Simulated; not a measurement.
Method: DFT PBE, scalar-relativistic, plane waves, PAW. Settings: cutoff 420 eV, Γ-centred meshes spaced at most about 0.3 Å⁻¹, and about 0.25 Å⁻¹ or finer for metals (2π included), Gaussian smearing. No spin polarisation.

Temperature and zero-point effects are left out.

Compare these two cells of CdP4, each relaxed at this level.

A. Space group Cm (No. 8), monoclinic, a = 10.630 Å, b = 3.472 Å, c = 6.848 Å, β = 123.2°. Cd is surrounded by 5 P at 2.75–2.87 Å; P on its first site has 3 P at 2.25–2.30 Å; P on its second site is surrounded by 1 P at 2.25 Å, 2 P at 2.39 Å and 2 Cd at 2.75 Å; P on its third site has 1 P at 2.25 Å, 2 P at 2.39 Å and 2 Cd at 2.79 Å; P on its fourth site has 3 P at 2.25–2.30 Å and 1 Cd at 2.87 Å.

B. Space group P2_1/c (No. 14), monoclinic, a = 5.324 Å, b = 5.204 Å, c = 7.717 Å, β = 99.3°. Cd has 4 P at 2.66–2.78 Å and 2 P at 2.98 Å; around P on its first site lie 3 P at 2.20–2.28 Å and 1 Cd at 2.98 Å; around P on its second site lie 2 P at 2.20 Å and 2 Cd at 2.66–2.78 Å.

Question: Which is lower in energy, and by how much?

Answer: B is lower, by 199 meV/atom. A has space group Cm (No. 8), 21.2 Å³/atom and no gap on its mesh; B has space group P2_1/c (No. 14), 21.1 Å³/atom and a gap of 0.49 eV. Counting P atoms around Cd (those within 1.25 times the shortest such distance or 1.15 times the sum of covalent radii), A has Cd 5 and B has Cd 6. A holds P–P chains (shortest 2.25 Å); B holds P–P nets (shortest 2.20 Å). Origin: A, invented, then shaken at random and relaxed again; B, reached from a Materials Project cell.

Kohn–Sham gaps at this level usually fall short of measured ones. Cells relaxed within their symmetry can be saddle points.
